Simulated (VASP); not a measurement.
# WO3 (Pm-3m) in VASP: a series of runs, part 4 of 4

VASP 6.6.1. The steps go on from the part before.

### 6 Phonons, LDA

POSCAR reads:

```
WO3
1.0
    3.8062047500      0.0000000000      0.0000000000
    0.0000000000      3.8062047500      0.0000000000
    0.0000000000      0.0000000000      3.8062047500
W O
1 3
Direct
    0.0000000000      0.0000000000      0.0000000000
    0.5000000000      0.0000000000      0.0000000000
    0.0000000000      0.5000000000      0.0000000000
    0.0000000000      0.0000000000      0.5000000000
```

INCAR.step1 reads:

```
SYSTEM = WO3
ALGO = Normal
EDIFF = 1E-8
EDIFFG = -0.002
ENCUT = 600
IBRION = 2
ISIF = 3
ISMEAR = 0
LASPH = .True.
LCHARG = .False.
LREAL = .False.
LWAVE = .False.
NELM = 80
NSW = 40
PREC = Accurate
SIGMA = 0.02
```

INCAR.step2 reads:

```
SYSTEM = WO3
ALGO = Normal
EDIFF = 1E-8
ENCUT = 600
IBRION = 8
ISIF = 2
ISMEAR = 0
LASPH = .True.
LCHARG = .False.
LREAL = .False.
LWAVE = .False.
NELM = 80
NSW = 1
PREC = Accurate
SIGMA = 0.02
```

KPOINTS reads:

```
k-points
0
Gamma
  5 5 5
  0 0 0
```

Potentials or basis: VASP PAW LDA potentials, release 64 (W_sv, O).

Run with:

```console
$ cat potpaw_LDA.64/W_sv/POTCAR potpaw_LDA.64/O/POTCAR > POTCAR
$ cp INCAR.step1 INCAR
$ mpirun -np 1 vasp_std > vasp.out
$ cp CONTCAR POSCAR
$ cp INCAR.step2 INCAR
$ mpirun -np 1 vasp_std > vasp.out
```

OUTCAR:

```text
SYSTEM = WO3
   EDIFF = 1E-8
   ENCUT = 600
   IBRION = 8
   ISIF = 2
   ISMEAR = 0
   LASPH = .True.
   LREAL = .False.
   NELM = 80
   NSW = 1
   PREC = Accurate

 ion  position               nearest neighbor table
   1  0.000  0.000  0.000-   2 1.89   3 1.89   4 1.89   4 1.89   3 1.89   2 1.89
   2  0.500  0.000  0.000-   1 1.89   1 1.89
   3  0.000  0.500  0.000-   1 1.89   1 1.89
   4  0.000  0.000  0.500-   1 1.89   1 1.89

  LATTYP: Found a simple cubic cell.
 ALAT       =     3.7882070922

  Lattice vectors:

 A1 = (   3.7882070922,   0.0000000000,   0.0000000000)
 A2 = (   0.0000000000,   3.7882070922,   0.0000000000)
 A3 = (   0.0000000000,   0.0000000000,   3.7882070922)

Analysis of symmetry for initial positions (statically):
=====================================================================
 Subroutine PRICEL returns:
 Original cell was already a primitive cell.

 Routine SETGRP: Setting up the symmetry group for a
 simple cubic supercell.

 Subroutine GETGRP returns: Found 48 space group operations
 (whereof 48 operations were pure point group operations)
 out of a pool of 48 trial point group operations.

The static configuration has the point symmetry O_h .

Analysis of symmetry for dynamics (positions and initial velocities):
=====================================================================
 Subroutine PRICEL returns:
 Original cell was already a primitive cell.

 Routine SETGRP: Setting up the symmetry group for a
 simple cubic supercell.

 Subroutine GETGRP returns: Found 48 space group operations
 (whereof 48 operations were pure point group operations)
 out of a pool of 48 trial point group operations.

The dynamic configuration has the point symmetry O_h .

 Subroutine INISYM returns: Found 48 space group operations
 (whereof 48 operations are pure point group operations),
 and found     1 'primitive' translations

----------------------------------------------------------------------------------------

                                     Primitive cell

  volume of cell :      54.3627

  direct lattice vectors                    reciprocal lattice vectors
     3.788207092  0.000000000  0.000000000     0.263977120  0.000000000  0.000000000
     0.000000000  3.788207092  0.000000000     0.000000000  0.263977120  0.000000000
[... 376 lines left out ...]
  volume of cell :       54.36
      direct lattice vectors                 reciprocal lattice vectors
     3.788207092  0.000000000  0.000000000     0.263977120  0.000000000  0.000000000
     0.000000000  3.788207092  0.000000000     0.000000000  0.263977120  0.000000000
     0.000000000  0.000000000  3.788207092     0.000000000  0.000000000  0.263977120

 POSITION                                       TOTAL-FORCE (eV/Angst)
 -----------------------------------------------------------------------------------
      0.00000      0.00000      0.00000         0.000000      0.000000      0.000000
      1.89410      0.00000      0.00000         0.000000      0.000000      0.000000
      0.00000      1.89410      0.00000         0.000000      0.000000      0.000000
      0.00000      0.00000      1.89410         0.000000      0.000000      0.000000
 -----------------------------------------------------------------------------------
    total drift:                                0.000000      0.000000      0.000000

  FREE ENERGIE OF THE ION-ELECTRON SYSTEM (eV)
  ---------------------------------------------------
  free  energy   TOTEN  =       -39.7129459525 eV

  energy  without entropy=      -39.7129459525  energy(sigma->0) =      -39.71294595

[... ionic steps 2 to 3 ...]

--------------------------------------- Ionic step        4  -------------------------------------------

------------------------ aborting loop because EDIFF is reached ----------------------------------------

[... ionic steps 5 to 6 ...]

--------------------------------------- Ionic step        7  -------------------------------------------

------------------------ aborting loop because EDIFF is reached ----------------------------------------

--------------------------------------- Ionic step        8  -------------------------------------------

 Free energy of the ion-electron system (eV)
  ---------------------------------------------------
  ---------------------------------------------------
  free energy    TOTEN  =        -0.36263997 eV

  energy without entropy =       -0.36263997

------------------------ aborting loop because EDIFF is reached ----------------------------------------

 INTERNAL STRAIN TENSOR  FOR ION    2  DIRECTION 2   (eV/Angst):
 -----------------------------------------------------------------------------
    -0.02391  0.00000  0.00000
     0.00000  0.02088  0.00000
     0.00000  0.00000 -0.00969

 INTERNAL STRAIN TENSOR FOR ION    4 for displacements in x,y,z  (eV/Angst):
          X           Y           Z          XY          YZ          ZX
  --------------------------------------------------------------------------------
  x     0.00000     0.00000     0.00000     0.00000     0.00000     0.00000
  y     0.00000     0.00000     0.00000     0.00000     0.00000     0.00000
  z     0.00000     0.00000     0.00000     0.00000     0.00000     0.00000

 SECOND DERIVATIVES (NOT SYMMETRIZED)
 ------------------------------------
               1X          1Y          1Z          2X          2Y          2Z          3X          3Y          3Z          4X          4Y          4Z
  1X    13.032427   -0.000000    0.000000   -4.526292   -0.000000    0.000000   -4.253068    0.000000    0.000000   -4.253068   -0.000000   -0.000000
  1Y    -0.000000   13.032427    0.000000   -0.000000   -4.253068    0.000000   -0.000000   -4.526292    0.000000   -0.000000   -4.253068    0.000000
  1Z    -0.000000   -0.000000   13.032427    0.000000    0.000000   -4.253068    0.000000    0.000000   -4.253068   -0.000000   -0.000000   -4.526292
  2X    -4.501589    0.000000    0.000000  -12.303253    0.000000   -0.000000    8.402421    0.000000    0.000000    8.402421   -0.000000   -0.000000
  2Y     0.000000   -4.239260    0.000000    0.000000   -2.994976    0.000000    0.000000    8.401717    0.000000    0.000000   -1.167482    0.000000
  2Z     0.000000    0.000000   -4.239260    0.000000    0.000000   -2.994976    0.000000    0.000000   -1.167482    0.000000    0.000000    8.401717
  3X    -4.239260    0.000000    0.000000    8.401717    0.000000    0.000000   -2.994976    0.000000    0.000000   -1.167482    0.000000    0.000000
  3Y    -0.000000   -4.501589    0.000000    0.000000    8.402421    0.000000    0.000000  -12.303253   -0.000000   -0.000000    8.402421   -0.000000
  3Z     0.000000    0.000000   -4.239260    0.000000    0.000000   -1.167482    0.000000    0.000000   -2.994976    0.000000    0.000000    8.401717
  4X    -4.239260    0.000000    0.000000    8.401717    0.000000    0.000000   -1.167482    0.000000    0.000000   -2.994976    0.000000    0.000000
  4Y     0.000000   -4.239260    0.000000    0.000000   -1.167482    0.000000    0.000000    8.401717    0.000000    0.000000   -2.994976    0.000000
  4Z     0.000000    0.000000   -4.501589   -0.000000   -0.000000    8.402421    0.000000    0.000000    8.402421    0.000000   -0.000000  -12.303253

 Eigenvectors and eigenvalues of the dynamical matrix
 ----------------------------------------------------

   1 f  =   17.821772 THz   111.977493 2PiTHz  594.470311 cm-1    73.704892 meV
             X         Y         Z           dx          dy          dz
      0.000000  0.000000  0.000000     0.002454    0.000261   -0.000000
      1.894104  0.000000  0.000000     0.809233   -0.043379    0.000000
      0.000000  1.894104  0.000000    -0.408652    0.085902    0.000000
      0.000000  0.000000  1.894104    -0.408652   -0.043379   -0.000000
[... 71 lines left out ...]
  12 f/i=    9.133801 THz    57.389364 2PiTHz  304.670805 cm-1    37.774348 meV
             X         Y         Z           dx          dy          dz
      0.000000  0.000000  0.000000    -0.387069    0.239919   -0.017426
      1.894104  0.000000  0.000000     0.440151   -0.269408    0.019568
      0.000000  1.894104  0.000000     0.434643   -0.272822    0.019568
      0.000000  0.000000  1.894104     0.434643   -0.269408    0.019816

--------------------------------------------------------------------------------------------------------

 ELASTIC MODULI CONTR FROM IONIC RELAXATION (kBar)
 Direction    XX          YY          ZZ          XY          YZ          ZX
 --------------------------------------------------------------------------------
 XX           0.0000      0.0000      0.0000      0.0000      0.0000      0.0000
 YY           0.0000      0.0000      0.0000      0.0000      0.0000      0.0000
 ZZ           0.0000      0.0000      0.0000      0.0000      0.0000      0.0000
 XY           0.0000      0.0000      0.0000      0.0000      0.0000      0.0000
 YZ           0.0000      0.0000      0.0000      0.0000      0.0000      0.0000
 ZX           0.0000      0.0000      0.0000      0.0000      0.0000      0.0000
 --------------------------------------------------------------------------------
```

Run time: 2.5 min. Hardware: 1 thread of Intel Xeon Platinum 8375C at 2.90GHz (Ice Lake), shared host; peak memory 0.22 GiB.

Results:

```yaml
Relaxed_volume: 13.59 Å³/atom
Relaxed_cell: a = 3.788 Å, b = 3.788 Å, c = 3.788 Å, α = 90.00°, β = 90.00°, γ = 90.00°
Space_group_after_relaxing_to_0.05_Å: Pm-3m (No. 221)
Highest_phonon_frequency_at_Γ_LO-TO_splitting_left_out: 594 cm⁻¹
Most_unstable_mode: 305i cm⁻¹
```

The path:
| step | energy change (eV) | largest force (eV/Å) | pressure (GPa) | volume (Å³) |
| --- | --- | --- | --- | --- |
| 1 | 0.0000 | 0.0000 | -3.55 | 55.14 |
| 2 | 0.0325 | 0.0000 | 8.36 | 52.74 |
| 3 | -0.0087 | 0.0000 | -0.04 | 54.37 |
| 4 | -0.0087 | 0.0000 | 0.03 | 54.36 |
| 5 | -0.0087 | 0.0000 | -0.05 | 54.37 |
| 6 | -0.0087 | 0.0000 | -0.01 | 54.36 |

Final structure:
```cif
data_structure
_symmetry_space_group_name_H-M 'P 1'
_symmetry_Int_Tables_number 1
_cell_length_a 3.7882
_cell_length_b 3.7882
_cell_length_c 3.7882
_cell_angle_alpha 90.000
_cell_angle_beta 90.000
_cell_angle_gamma 90.000
_cell_volume 54.36
loop_
_atom_site_label
_atom_site_type_symbol
_atom_site_fract_x
_atom_site_fract_y
_atom_site_fract_z
_atom_site_occupancy
W1 W 0.00000 0.00000 0.00000 1
O1 O 0.50000 0.00000 0.00000 1
O2 O 0.00000 0.50000 0.00000 1
O3 O 0.00000 0.00000 0.50000 1
```

Phonon frequencies in cm⁻¹ (negative: imaginary):
| q point | frequencies |
| --- | --- |
| (0.000, 0.000, 0.000) | -305 -305 -305 0 0 0 176 176 176 594 594 594 |

Caveat: some modes are imaginary.

### 7 For comparison

An earlier run on the cell as given: functional PBEsol; potentials or basis VASP PAW PBE potentials, release 64 (W_sv, O); cutoff 520 eV; k mesh 7 × 7 × 7; occupations fermi-dirac, width 0.05 eV; no spin polarisation.

- Pressure: 0.4 GPa
- Band gap on the k mesh: 0.61 eV, indirect (least direct gap 1.62 eV)

### 8 Summary

| task | level | potentials or basis | cell | k mesh | cutoff (eV) | smearing | k mesh for the DOS | occupations for the DOS | ladder | gap on the mesh (eV) | pressure (GPa) |
| --- | --- | --- | --- | --- | --- | --- | --- | --- | --- | --- | --- |
| optical spectrum | LDA | VASP PAW LDA potentials, release 64 (W_sv, O) | as given | 7 × 7 × 7 | 520 | gaussian 0.02 eV | - | - | - | 0.56 | -3.3 |
| density of states | LDA | VASP PAW LDA potentials, release 64 (W_sv, O) | as given | 7 × 7 × 7 | 520 | gaussian 0.02 eV | 11 × 11 × 11 | tetrahedron | - | - | - |
| electric field gradients | LDA | VASP PAW LDA potentials, release 64 (W_sv, O) | as given | 7 × 7 × 7 | 520 | gaussian 0.02 eV | - | - | - | 0.56 | -3.3 |
| core levels | LDA | VASP PAW LDA potentials, release 64 (W_sv, O) | as given | 7 × 7 × 7 | 520 | gaussian 0.02 eV | - | - | - | 0.56 | -3.3 |
| phonons | LDA | VASP PAW LDA potentials, release 64 (W_sv, O) | relaxed | 5 × 5 × 5 | 600 | gaussian 0.02 eV | - | - | - | - | - |
| single point | PBEsol | VASP PAW PBE potentials, release 64 (W_sv, O) | as given | 7 × 7 × 7 | 520 | fermi-dirac 0.05 eV | - | - | free | 0.61 | 0.4 |

Alike in all rows: no spin polarisation.

Caveats: spin-orbit coupling is left out, which moves the levels of the heavy elements (some runs); an odd mesh through Γ misses points on the zone boundary, where band edges often lie (some runs); spectra need much finer meshes, so this one isn't converged (some runs); independent-particle spectra lack excitons (some runs); some modes are imaginary (some runs); the PAW data sets were made with another functional, which shifts forces and pressure a little (some runs).

Total energies depend on the potentials used, so only differences within one code and one set of settings carry meaning.
